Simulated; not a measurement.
Crystal: TlBiS2.

```
Bi Tl S
1.0
     2.05205    1.18475    7.29067
    -2.05205    1.18475    7.29067
     0.00000   -2.36950    7.29067
Bi Tl S
1 1 2
Cartesian
  0.0000 0.0000 0.0000
  0.0000 0.0000 10.9360
  0.0000 0.0000 16.1328
  0.0000 0.0000 5.7392
```

Base run:

| Quantity | Value |
| --- | --- |
| Program | unnamed code |
| Functional | RPBE |
| Potentials or basis | built-in PAW |
| Cutoff | 420 eV (not typed: the program's choice for these potentials) |
| k mesh | 8 × 8 × 8 |
| Occupations | gaussian, width 0.02 eV |
| Spin | no spin polarisation |

Its results: band gap on the k mesh 0.43 eV, direct; pressure 4.3 GPa; largest force 0.104 eV/Å.

**Question.** The run is repeated on the same cell with these changes: functional from RPBE to PBE; occupations from gaussian, width 0.02 eV to gaussian, width 0.05 eV. What comes out?

**Answer.** Band gap on the k mesh 0.35 eV, direct; pressure 2.3 GPa; largest force 0.115 eV/Å.

Caveats: spin-orbit coupling is left out, which as a rule narrows the gap of such compounds by several tenths of an eV; the PAW data sets come from PBE, with cores solved anew for the run's functional, which leaves a small shift of forces and pressure (some runs).

A k mesh can miss the band edges.

Wall time of the runs with 4 atoms in the input: PBE single point, 8 s; RPBE single point, 8.6 s. They ran on one thread of Intel Xeon at 2.3 GHz. Launch command: `dft run input.yaml --threads 1 --pin off --max-ram 3584MiB --backend cpu --events-out ev --progress --plain --runs-dir out`. This isn't a like-for-like benchmark. The hosts were shared with other jobs. The program was a development build.
